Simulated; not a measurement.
A run of the program is set up as follows.

The input input.yaml:

```yaml
crystal:
  lattice:
    - [2.34464976, -1.71339982, 0.0]
    - [2.34464976, 1.71339982, 0.0]
    - [-0.86054991, 0.0, 5.05943948]
  atoms:
    - { symbol: Cu, position: [0.0032, 0.4968, 0.0] }
    - { symbol: Cu, position: [0.4968, 0.0032, 0.5] }
    - { symbol: O, position: [0.5714, 0.4056, 0.2537] }
    - { symbol: O, position: [0.4056, 0.5714, 0.7537] }
hamiltonian:
  xc: pbesol
  pseudopotentials: { kind: paw }
  dispersion: d3bj
kpoints:
  mp_grid: { grid: [10, 10, 5] }
scf:
  occupations: { method: fermi_dirac, width: 0.05 }
output:
  forces: true
  stress: true
  eigenvalues: true
relax:
  f_tol: 0.01
  max_steps: 40
  cell: { stress_tol: 0.05 }
```

Potentials or basis: built-in PAW.

Launch:

```bash
$ dft run input.yaml --threads 2 --pin off --max-ram 5632MiB --backend cpu --events-out ev --progress --plain --runs-dir out
```

**Question.** Predict the band gap on the k mesh.

**Answer.** None (metal or under the smearing width).

**Question.** What does it give for the space group after relaxing (to 0.05 Å)?

**Answer.** P4_2/mmc (No. 131).

**Question.** What does it give for the relaxed cell?

**Answer.** a = 2.864 Å, b = 2.864 Å, c = 5.086 Å, α = 89.99°, β = 89.99°, γ = 89.61°.

**Question.** Predict the relaxed volume.

**Answer.** 10.43 Å³/atom.

The path:
```
step  energy change (eV)  largest force (eV/Å)  volume (Å³)
   1              0.0000                0.7571        40.65
   2             -0.0521                0.6021        40.05
   3             -0.1081                0.1210        39.44
   4             -0.1182                0.0068        40.10
   5             -0.1212                0.0381        40.84
   6             -0.1233                0.0021        40.77
   7             -0.1232                0.0004        40.80
   8             -0.1367                0.0011        40.80
   9             -0.1437                0.0053        41.21
  10             -0.1431                0.0290        41.56
  11             -0.1441                0.0011        41.43
  12             -0.1527                0.0020        41.43
  13             -0.1550                0.0009        41.59
  14             -0.1554                0.0007        41.62
  15             -0.1553                0.0004        41.65
  16             -0.1582                0.0010        41.65
  17             -0.1589                0.0009        41.69
  18             -0.1589                0.0004        41.70
  19             -0.1596                0.0006        41.70
  20             -0.1598                0.0027        41.71
  21             -0.1599                0.0029        41.71
  22             -0.1599                0.0026        41.72
  23             -0.1599                0.0027        41.72
```

Caveat: the plane-wave basis is chosen anew once the cell has moved, so the energies of steps on either side of that aren't comparable; the pressure holds a Pulay correction of +0.7 GPa for the finite cutoff; the run has no spin polarisation; semilocal functionals often make such compounds metallic where correlation or magnetic order opens a gap, which also shifts bond lengths; pairwise dispersion overbinds metals, which lowers pressure and volume; the PAW data sets come from PBE, with cores solved anew for the run's functional, which leaves a small shift of forces and pressure. Zero-point motion and thermal expansion aren't in these numbers.

Time and hardware: the PBEsol+D3(BJ) cell relaxation behind this (4 atoms in its input) took 3.6 min (wall time) on 2 threads of Arm Neoverse V1, with a peak memory of 0.42 GiB. The host was shared, and the program was a development build.
